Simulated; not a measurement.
**What DFT gives for Rb₂PtC₂**

```
CELL_PARAMETERS angstrom
5.42805 0.00000 0.00000
-2.71402 4.70083 0.00000
0.00000 0.00000 5.28216
ATOMIC_POSITIONS crystal
C 0.00000 0.00000 0.37940
C 0.00000 0.00000 0.62060
Pt 0.00000 0.00000 0.00000
Rb 0.33330 0.66670 0.27580
Rb 0.66670 0.33330 0.72420
```

Single point with PBE, no spin polarisation. Cutoff 420 eV, PAW datasets, 6×6×5 Γ-centred k mesh, fermi-dirac filling (width 0.1 eV).

Q: Which atom feels the largest force, and which way?

A: The largest is on C2 (and as large on other atoms): 0.40 eV/Å, components (0.00, 0.00, 0.40). It makes 180° with the line to a nearest neighbour, C1 at 1.27 Å, pointing away from it.

Q: Is it stable against the elements?

A: -0.07 eV an atom against the elements' usual phases (free molecules for gases, crystals otherwise, with no correction for O₂ or N₂), so it is bound against them; other compounds may still compete. Relaxing would lower it.

Q: What is the band gap?

A: The gap is 1.20 eV, indirect (the least direct gap found is 1.20 eV).

Q: Is the cell too large or too small?

A: The pressure is -0.5 GPa (compression positive), so with the atoms held at these fractions the cell would first shrink. The principal stresses -2.3, 0.4, 0.4 GPa differ, so its shape would change too.

Origin: a database entry at a rescaled volume. Caveats: no spin-orbit coupling, which can shift this gap by tenths of an eV; the mesh misses a band edge that the path finds.

Cost: the run behind this (5 atoms in its input) took 57 s (wall time) on one thread (processor not recorded). The program was a development build.
